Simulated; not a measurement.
## HF: dependence on the spin–orbit coupling

Method: DFT PBE, plane waves, PAW. The atoms stay where they are, in a cell that isn't relaxed at these levels; pressure is positive in compression. “Off” is scalar-relativistic.

```yaml
crystal:
  lattice:
    - [1.66877, -2.23199, 0.00000]
    - [1.66877, 2.23199, 0.00000]
    - [0.00000, 0.00000, 5.18096]
  atoms:
    - { symbol: H, position: [0.55223, 0.44777, 0.45576] }
    - { symbol: H, position: [0.44777, 0.55223, 0.95576] }
    - { symbol: F, position: [0.74691, 0.25309, 0.38224] }
    - { symbol: F, position: [0.25309, 0.74691, 0.88224] }
```

```
plane-wave cutoff : 420 eV
Γ-centred k-mesh  : 8×8×6
occupation rule   : Gaussian smearing, 0.02 eV
```

```
spin–orbit coupling gap on mesh (eV) P (GPa) largest force (eV/Å)
                off              6.76      0.0                 0.269
                 on              6.76      0.0                 0.267
```

Wall times with 4 atoms in the input: PBE single point, 2.2 s; PBE single point with spin-orbit coupling, 9.7 s. They ran on 2 threads (processor not recorded). Each time covers all that its run computed. The program was a development build.
